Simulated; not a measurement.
CdAu: 30 steps of 2.0 fs from 1200 K

The calculation used an electronic-structure code, DFT, PBE, all-electron LAPW, scalar-relativistic.

Command: `dft run input.yaml --threads 2 --pin off --max-ram 4096MiB --backend cpu --events-out ev --progress --plain --runs-dir out` The run took 33 min on 2 threads of Arm Neoverse V2, on a shared host, peak memory 0.94 GiB.

```yaml
crystal:
  lattice:
    - [6.64, 0.0, 0.0]
    - [0.0, 3.32, 0.0]
    - [0.0, 0.0, 3.32]
  atoms:
    - { symbol: Cd, position: [0.25, 0.5, 0.5] }
    - { symbol: Cd, position: [0.75, 0.5, 0.5] }
    - { symbol: Au, position: [0.0, 0.0, 0.0] }
    - { symbol: Au, position: [0.5, 0.0, 0.0] }
kpoints:
  mp_grid: { grid: [3, 6, 6] }
scf:
  occupations: { method: fermi_dirac, width: 0.08 }
hamiltonian:
  xc: pbe
  pseudopotentials: { kind: all_electron, lapw: { basis_error: 0.001 } }
output:
  forces: true
  stress: true
md:
  timestep: 2.0
  n_steps: 30
  ensemble: nve
  temperature: 1200
  initial_velocities: maxwell_boltzmann
  seed: 769618
```

Spin–orbit coupling is left out, though it moves levels of the heavy atoms by tenths of an eV or more.

The cell comes from COD entry 1510074, which wasn't checked; take it as a given geometry.

Each frame lists Cartesian positions (Å) and forces (eV/Å). Free energies count from the first step, -1338921.2197 eV.

Step 0 (t = 0.0 fs): E = 0.0 meV, T = 1200 K, conserved energy 0.0 meV

```
Cd    1.6600    1.6600    1.6600     0.000   0.000   0.000
Cd    4.9800    1.6600    1.6600     0.000   0.000   0.000
Au    0.0000    0.0000    0.0000     0.000   0.000   0.000
Au    3.3200    0.0000    0.0000     0.000   0.000   0.000
```

Step 1 (t = 2.0 fs): E = +0.5 meV, T = 1199 K, conserved energy 0.0 meV

```
Cd    1.6594    1.6568    1.6612     0.002   0.013  -0.004
Cd    4.9760    1.6637    1.6578     0.028  -0.016   0.010
Au    0.0081   -0.0051   -0.0022    -0.055   0.018   0.005
Au    3.3146    0.0048    0.0027     0.025  -0.015  -0.011
```

Step 2 (t = 4.0 fs): E = +2.0 meV, T = 1195 K, conserved energy 0.0 meV

```
Cd    1.6588    1.6536    1.6624     0.005   0.027  -0.009
Cd    4.9720    1.6674    1.6557     0.055  -0.030   0.021
Au    0.0161   -0.0102   -0.0044    -0.109   0.034   0.011
Au    3.3091    0.0096    0.0055     0.050  -0.031  -0.023
```

Step 3 (t = 6.0 fs): E = +4.6 meV, T = 1188 K, conserved energy 0.0 meV

```
Cd    1.6583    1.6504    1.6636     0.007   0.041  -0.014
Cd    4.9680    1.6711    1.6535     0.081  -0.042   0.031
Au    0.0242   -0.0152   -0.0065    -0.163   0.048   0.017
Au    3.3037    0.0144    0.0082     0.075  -0.048  -0.034
```

Step 4 (t = 8.0 fs): E = +8.1 meV, T = 1179 K, conserved energy 0.0 meV

```
Cd    1.6577    1.6472    1.6648     0.008   0.056  -0.019
Cd    4.9641    1.6747    1.6513     0.107  -0.053   0.041
Au    0.0322   -0.0203   -0.0087    -0.216   0.062   0.024
Au    3.2983    0.0192    0.0109     0.101  -0.065  -0.046
```

Step 5 (t = 10.0 fs): E = +12.5 meV, T = 1168 K, conserved energy 0.0 meV

```
Cd    1.6571    1.6441    1.6660     0.010   0.071  -0.025
Cd    4.9601    1.6784    1.6492     0.131  -0.063   0.051
Au    0.0401   -0.0253   -0.0109    -0.268   0.075   0.031
Au    3.2929    0.0239    0.0136     0.128  -0.083  -0.057
```

Step 6 (t = 12.0 fs): E = +17.9 meV, T = 1154 K, conserved energy 0.0 meV

```
Cd    1.6566    1.6409    1.6672     0.011   0.086  -0.031
Cd    4.9563    1.6820    1.6471     0.154  -0.071   0.060
Au    0.0480   -0.0304   -0.0131    -0.320   0.086   0.039
Au    3.2875    0.0287    0.0163     0.155  -0.101  -0.069
```

Step 7 (t = 14.0 fs): E = +24.2 meV, T = 1138 K, conserved energy 0.0 meV

```
Cd    1.6560    1.6378    1.6684     0.012   0.102  -0.037
Cd    4.9524    1.6856    1.6450     0.177  -0.078   0.069
Au    0.0559   -0.0354   -0.0152    -0.371   0.097   0.047
Au    3.2821    0.0334    0.0190     0.183  -0.121  -0.080
```

Step 8 (t = 16.0 fs): E = +31.3 meV, T = 1119 K, conserved energy 0.0 meV

```
Cd    1.6554    1.6348    1.6696     0.013   0.117  -0.043
Cd    4.9487    1.6892    1.6429     0.198  -0.084   0.078
Au    0.0636   -0.0404   -0.0174    -0.421   0.107   0.056
Au    3.2768    0.0381    0.0217     0.211  -0.140  -0.091
```

Step 9 (t = 18.0 fs): E = +39.2 meV, T = 1099 K, conserved energy 0.0 meV

```
Cd    1.6549    1.6317    1.6707     0.013   0.133  -0.050
Cd    4.9450    1.6927    1.6408     0.218  -0.089   0.087
Au    0.0713   -0.0454   -0.0195    -0.471   0.116   0.066
Au    3.2716    0.0428    0.0243     0.240  -0.161  -0.102
```

Step 10 (t = 20.0 fs): E = +48.0 meV, T = 1076 K, conserved energy 0.0 meV

```
Cd    1.6543    1.6287    1.6719     0.013   0.149  -0.057
Cd    4.9414    1.6962    1.6388     0.238  -0.093   0.096
Au    0.0789   -0.0503   -0.0216    -0.521   0.125   0.075
Au    3.2664    0.0475    0.0269     0.270  -0.182  -0.114
```

Step 11 (t = 22.0 fs): E = +57.5 meV, T = 1052 K, conserved energy 0.0 meV

```
Cd    1.6538    1.6258    1.6730     0.013   0.165  -0.065
Cd    4.9379    1.6997    1.6368     0.257  -0.096   0.104
Au    0.0864   -0.0552   -0.0237    -0.570   0.133   0.086
Au    3.2612    0.0521    0.0296     0.300  -0.203  -0.125
```

Step 12 (t = 24.0 fs): E = +67.7 meV, T = 1026 K, conserved energy 0.0 meV

```
Cd    1.6532    1.6229    1.6741     0.013   0.182  -0.072
Cd    4.9344    1.7032    1.6349     0.274  -0.098   0.112
Au    0.0938   -0.0601   -0.0258    -0.618   0.141   0.097
Au    3.2561    0.0567    0.0321     0.331  -0.225  -0.136
```

Step 13 (t = 26.0 fs): E = +78.6 meV, T = 997 K, conserved energy 0.0 meV

```
Cd    1.6527    1.6201    1.6751     0.012   0.198  -0.080
Cd    4.9311    1.7066    1.6330     0.291  -0.099   0.120
Au    0.1011   -0.0650   -0.0279    -0.666   0.149   0.108
Au    3.2510    0.0612    0.0347     0.362  -0.247  -0.147
```

Step 14 (t = 28.0 fs): E = +90.1 meV, T = 968 K, conserved energy 0.0 meV

```
Cd    1.6522    1.6174    1.6762     0.011   0.213  -0.088
Cd    4.9278    1.7100    1.6311     0.307  -0.100   0.127
Au    0.1082   -0.0699   -0.0300    -0.713   0.156   0.120
Au    3.2461    0.0657    0.0372     0.395  -0.269  -0.158
```

Step 15 (t = 30.0 fs): E = +102.2 meV, T = 937 K, conserved energy 0.0 meV

```
Cd    1.6517    1.6147    1.6772     0.010   0.229  -0.096
Cd    4.9247    1.7133    1.6293     0.322  -0.101   0.134
Au    0.1152   -0.0747   -0.0320    -0.760   0.164   0.132
Au    3.2412    0.0701    0.0397     0.427  -0.292  -0.170
```

Step 16 (t = 32.0 fs): E = +114.8 meV, T = 904 K, conserved energy 0.0 meV

```
Cd    1.6511    1.6121    1.6782     0.009   0.244  -0.105
Cd    4.9216    1.7166    1.6275     0.336  -0.101   0.141
Au    0.1220   -0.0795   -0.0340    -0.806   0.171   0.144
Au    3.2364    0.0745    0.0422     0.461  -0.315  -0.181
```

Step 17 (t = 34.0 fs): E = +127.9 meV, T = 870 K, conserved energy 0.0 meV

```
Cd    1.6506    1.6096    1.6791     0.008   0.259  -0.113
Cd    4.9187    1.7199    1.6257     0.349  -0.100   0.148
Au    0.1287   -0.0842   -0.0360    -0.851   0.179   0.157
Au    3.2316    0.0788    0.0446     0.495  -0.339  -0.192
```

Step 18 (t = 36.0 fs): E = +141.5 meV, T = 835 K, conserved energy 0.0 meV

```
Cd    1.6501    1.6072    1.6800     0.006   0.274  -0.121
Cd    4.9159    1.7232    1.6241     0.362  -0.099   0.154
Au    0.1352   -0.0889   -0.0379    -0.896   0.187   0.170
Au    3.2270    0.0830    0.0470     0.529  -0.362  -0.203
```

Step 19 (t = 38.0 fs): E = +155.4 meV, T = 800 K, conserved energy 0.0 meV

```
Cd    1.6496    1.6048    1.6809     0.004   0.288  -0.129
Cd    4.9132    1.7264    1.6224     0.373  -0.098   0.160
Au    0.1416   -0.0936   -0.0398    -0.940   0.196   0.184
Au    3.2225    0.0872    0.0494     0.563  -0.385  -0.214
```

Step 20 (t = 40.0 fs): E = +169.6 meV, T = 763 K, conserved energy 0.0 meV

```
Cd    1.6490    1.6026    1.6817     0.003   0.301  -0.138
Cd    4.9107    1.7296    1.6208     0.384  -0.097   0.166
Au    0.1477   -0.0982   -0.0417    -0.984   0.205   0.197
Au    3.2181    0.0913    0.0517     0.598  -0.408  -0.225
```

Step 21 (t = 42.0 fs): E = +184.0 meV, T = 726 K, conserved energy +0.1 meV

```
Cd    1.6485    1.6005    1.6825     0.001   0.313  -0.146
Cd    4.9083    1.7327    1.6193     0.393  -0.096   0.171
Au    0.1537   -0.1028   -0.0435    -1.027   0.214   0.211
Au    3.2138    0.0953    0.0539     0.633  -0.431  -0.236
```

Step 22 (t = 44.0 fs): E = +198.6 meV, T = 688 K, conserved energy +0.1 meV

```
Cd    1.6480    1.5985    1.6832    -0.001   0.325  -0.153
Cd    4.9060    1.7358    1.6179     0.402  -0.095   0.176
Au    0.1594   -0.1074   -0.0453    -1.068   0.224   0.224
Au    3.2096    0.0992    0.0562     0.667  -0.454  -0.247
```

Step 23 (t = 46.0 fs): E = +213.5 meV, T = 650 K, conserved energy +0.1 meV

```
Cd    1.6475    1.5966    1.6838    -0.003   0.336  -0.161
Cd    4.9038    1.7389    1.6165     0.410  -0.094   0.181
Au    0.1650   -0.1119   -0.0471    -1.109   0.234   0.238
Au    3.2056    0.1031    0.0583     0.702  -0.476  -0.258
```

Step 24 (t = 48.0 fs):

```
Cd    1.6470    1.5948    1.6845
Cd    4.9018    1.7419    1.6151
Au    0.1703   -0.1164   -0.0488
Au    3.2017    0.1068    0.0604
```

Step 25 (t = 50.0 fs): E = +243.0 meV, T = 574 K, conserved energy +0.1 meV

```
Cd    1.6465    1.5931    1.6850    -0.005   0.354  -0.175
Cd    4.9000    1.7450    1.6138     0.423  -0.091   0.190
Au    0.1754   -0.1208   -0.0504    -1.188   0.257   0.265
Au    3.1979    0.1105    0.0625     0.770  -0.519  -0.280
```

Step 26 (t = 52.0 fs): E = +257.6 meV, T = 536 K, conserved energy +0.1 meV

```
Cd    1.6460    1.5916    1.6855    -0.006   0.361  -0.182
Cd    4.8983    1.7479    1.6126     0.428  -0.090   0.193
Au    0.1803   -0.1252   -0.0521    -1.225   0.269   0.279
Au    3.1943    0.1140    0.0645     0.804  -0.540  -0.291
```

Step 27 (t = 54.0 fs): E = +272.1 meV, T = 499 K, conserved energy +0.1 meV

```
Cd    1.6454    1.5901    1.6859    -0.007   0.367  -0.188
Cd    4.8967    1.7509    1.6115     0.432  -0.089   0.197
Au    0.1850   -0.1295   -0.0536    -1.261   0.282   0.292
Au    3.1909    0.1175    0.0665     0.837  -0.560  -0.301
```

Step 28 (t = 56.0 fs): E = +286.3 meV, T = 462 K, conserved energy +0.1 meV

```
Cd    1.6449    1.5888    1.6863    -0.008   0.372  -0.193
Cd    4.8953    1.7538    1.6104     0.435  -0.089   0.200
Au    0.1894   -0.1338   -0.0551    -1.296   0.296   0.305
Au    3.1876    0.1208    0.0684     0.868  -0.579  -0.312
```

Step 29 (t = 58.0 fs): E = +300.2 meV, T = 427 K, conserved energy +0.1 meV

```
Cd    1.6444    1.5877    1.6866    -0.008   0.375  -0.198
Cd    4.8940    1.7567    1.6094     0.438  -0.088   0.204
Au    0.1935   -0.1380   -0.0565    -1.329   0.311   0.317
Au    3.1845    0.1240    0.0702     0.899  -0.597  -0.323
```

Step 30 (t = 60.0 fs): E = +313.6 meV, T = 392 K, conserved energy +0.1 meV

```
Cd    1.6438    1.5866    1.6868    -0.008   0.377  -0.202
Cd    4.8929    1.7596    1.6085     0.439  -0.088   0.206
Au    0.1974   -0.1421   -0.0579    -1.360   0.326   0.329
Au    3.1816    0.1272    0.0720     0.929  -0.615  -0.333
```

Give the energy and forces of step 24.

E = +228.2 meV, T = 612 K, conserved energy +0.1 meV
```
Cd    1.6470    1.5948    1.6845    -0.004   0.345  -0.168
Cd    4.9018    1.7419    1.6151     0.417  -0.092   0.185
Au    0.1703   -0.1164   -0.0488    -1.149   0.245   0.252
Au    3.2017    0.1068    0.0604     0.736  -0.498  -0.269
```

What is the mean temperature over the last 16 frames?

667 K; so short a run of so small a cell isn't equilibrated.
